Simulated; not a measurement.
Polymorphs of Sn

Computed with an electronic-structure code, DFT PBEsol, scalar-relativistic, plane waves, PAW. Settings: cutoff 420 eV, Γ-centred meshes no coarser than 0.19 Å⁻¹ for metals and 0.3 Å⁻¹ for insulators (2π included), Gaussian smearing.

These are static lattice energies at zero pressure. Only the structures computed here compete, so a lower one can exist. For metals, differences of a few meV/atom aren't resolved. No run is spin-polarised.

```
 #                    started from         space group  atoms  V (Å³/atom)  ΔE (meV/atom)  gap on mesh (eV)
 1                   database cell  I4_1/amd (No. 141)      2         26.9              0              0.00
 2           simple hexagonal type    P6/mmm (No. 191)      1         26.9              2              0.00
 3                   database cell    I4/mmm (No. 139)      1         26.2             19              0.00
 4                        hcp type  P6_3/mmc (No. 194)      2         26.2             21              0.00
 5                   database cell       Immm (No. 71)      1         26.3             22              0.00
 6                   database cell    I4/mmm (No. 139)      1         26.4             23              0.00
 7                   database cell    I4/mmm (No. 139)      1         26.4             24              0.00
 8                       dhcp type  P6_3/mmc (No. 194)      4         26.4             25              0.00
 9              samarium (9R) type      R-3m (No. 166)      3         26.4             26              0.00
10                   database cell     Fm-3m (No. 225)      1         26.5             28              0.00
11                   database cell     Fd-3m (No. 227)      2         35.0             28              0.00
12                   database cell     Im-3m (No. 229)      1         26.0             29              0.00
13                      omega type    P6/mmm (No. 191)      3         26.3             33              0.00
14               simple cubic type     Pm-3m (No. 221)      1         27.9             39              0.00
15                lonsdaleite type  P6_3/mmc (No. 194)      4         34.9             43              0.00
16  black phosphorus type, changed       Fmmm (No. 69)      2         27.0             45              0.00
17        beta-tungsten (A15) type     Pm-3n (No. 223)      8         27.0             94              0.00
18              alpha-gallium type       Cmce (No. 64)      4         29.5            101              0.00
19                alpha-boron type      R-3m (No. 166)     12         36.1            230              0.00
20          graphite type, changed  P6_3/mmc (No. 194)      4         32.4            310              0.00
```

The first two are tied within the noise. The first: Space group I4_1/amd (No. 141), tetragonal, a = 5.839 Å, c = 3.154 Å. Sn has 6 Sn at 3.02–3.15 Å.

```xyz
2
Lattice="-2.9193 2.9193 1.5772 2.9193 -2.9193 1.5772 2.9193 2.9193 -1.5772" Properties=species:S:1:pos:R:3 pbc="T T T"
Sn    0.0000    2.9193    0.7886
Sn    0.0000    0.0000    0.0000
```

The second: Space group P6/mmm (No. 191), hexagonal, a = 3.210 Å, c = 3.011 Å. Sn is coordinated by 2 Sn at 3.01 Å and 6 Sn at 3.21 Å.

Time and hardware: 30 of the runs behind this (PBEsol cell relaxation) took 6.7 s to 18 min of wall time each (median 46 s), on 1 to 4 threads of various AMD EPYC, Arm Neoverse and Intel Xeon processors (where recorded). Some hosts were shared, and the program was a development build.
